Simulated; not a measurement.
# NiTe: a line through an energy map

The task here is to estimate one member of a computed series from the others.

Computed with an electronic-structure code (DFT PBE, scalar-relativistic, plane waves, PAW, unless a step's input says otherwise).

41 further runs of the same task are left out: 41 set aside as unsound or not needed.

### The starting structure

The structure is hexagonal, space group P6_3/mmc (No. 194). The conventional cell has a = 4.029 Å, b = 4.029 Å, c = 5.291 Å, α = 90.00°, β = 90.00°, γ = 120.00°. Around Ni (site symmetry -3m) lie 2 Ni at 2.65 Å and 6 Te at 2.68 Å. Te (site symmetry -6m2) is surrounded by 6 Ni at 2.68 Å.

As a file:

```cif
data_structure
_symmetry_space_group_name_H-M 'P6_3/mmc'
_symmetry_Int_Tables_number 194
_cell_length_a 4.0295
_cell_length_b 4.0295
_cell_length_c 5.2908
_cell_angle_alpha 90.000
_cell_angle_beta 90.000
_cell_angle_gamma 120.000
_cell_volume 74.40
loop_
_atom_site_label
_atom_site_type_symbol
_atom_site_symmetry_multiplicity
_atom_site_Wyckoff_symbol
_atom_site_fract_x
_atom_site_fract_y
_atom_site_fract_z
_atom_site_occupancy
Ni1 Ni 2 a 0.00000 0.00000 0.00000 1
Te1 Te 2 c 0.33333 0.66667 0.25000 1
```

It is the result of an earlier relaxation at this level (volume 18.60 Å³/atom; gap on the mesh: none (metal)).

### Plan of the line

The energy is mapped over volume and the cell's shape.

First coordinate, volume per atom: 9 values from 17.111 to 20.087 Å³. Second coordinate, c/a of the conventional cell: 9 values from 1.164 to 1.481.

Nothing else is relaxed (symmetry fixes all fractional coordinates). Energies count from the relaxed crystal. Points are written as (first, second).

Set-up of the first run:

Input file input.yaml:

```yaml
crystal:
  lattice:
    - [3.8026449285, 0.0, 0.0]
    - [-1.9013224642, 3.2931871097, 0.0]
    - [0.0, 0.0, 5.4655415558]
  atoms:
    - { symbol: Ni, position: [0.0, 0.0, 0.0] }
    - { symbol: Ni, position: [0.0, 0.0, 0.5] }
    - { symbol: Te, position: [0.3333333333, 0.6666666667, 0.25] }
    - { symbol: Te, position: [0.6666666667, 0.3333333333, 0.75] }
basis:
  ecutwfc: 520.0
kpoints:
  mp_grid: { grid: [12, 12, 8] }
hamiltonian:
  xc: pbe
scf:
  occupations: { method: gaussian, width: 0.15 }
output:
  forces: true
  stress: true
  eigenvalues: true
  write_density: true
  write_potential: true
  elf: true
  volumetric_format: npy
```

Run with:

```console
$ dft run input.yaml --threads 4 --pin off --max-ram 8192MiB --backend cpu --events-out ev --progress --plain --runs-dir out
```

Steps of the session up to this table: Point (17.111 Å³, 1.437); The run at (17.483 Å³, 1.437); Point (17.855 Å³, 1.437); Point (18.227 Å³, 1.437); Grid point (18.971 Å³, 1.437); Grid point (19.343 Å³, 1.437); Grid point (19.715 Å³, 1.437); Point (20.087 Å³, 1.437).

One of the session's tables, all rows but one given; the rest of the session is left out.

It belongs to the step «The line in numbers». 

| volume per atom (Å³) | energy (meV/atom) | slope (meV/atom per Å³) | pressure (GPa) |
| --- | --- | --- | --- |
| 17.111 | 78 | −71 | 11.3 |
| 17.483 | 55 | −51 | 8.2 |
| 17.855 | ? | ? | ? |
| 18.227 | 30 | −19 | 3.0 |
| 18.599 | 25 | −5 | 0.8 |
| 18.971 | 26 | 7 | −1.1 |
| 19.343 | 31 | 18 | −2.8 |
| 19.715 | 39 | 27 | −4.4 |
| 20.087 | 51 | 36 | −5.8 |

Q: Estimate the row for volume per atom (Å³) = 17.855 from the others.

Worked estimate for «energy (meV/atom)». A straight line through the neighbours (17.483, 55) and (18.227, 30) gives 55 + (30 − 55) × (17.855 − 17.483) / (18.227 − 17.483) = 42; a parabola fitted to 4 rows on both sides gives 40.

As computed: energy (meV/atom): 40; slope (meV/atom per Å³): −34; pressure (GPa): 5.5. In «energy (meV/atom)» the line misses by +2 and the parabola by +0.

Energies count from the relaxed crystal. Rows without a step come from runs not printed here or follow by symmetry.

Along the line the energy is lowest at 18.599 Å³, 25 meV/atom from the zero. V·d²E/dV² there is about 99 GPa, a bulk modulus under this line's constraint. The highest point computed, at 17.111 Å³, lies 53 meV/atom above the lowest. Spin polarisation is off in the runs that give these values; a magnetic solution could lie lower.

Timing: 10 timed runs behind this (inputs of 4 atoms) needed 5.4 s to 8.2 min of wall time each (median 6.4 s), on 4 threads of Arm Neoverse V1. Of these: PBE single point (8 runs), 5.4 to 7.1 s each; PBE cell relaxation, 33 s. The times give a sense of scale, and aren't a controlled comparison. The hosts were shared, and the program was a development build.
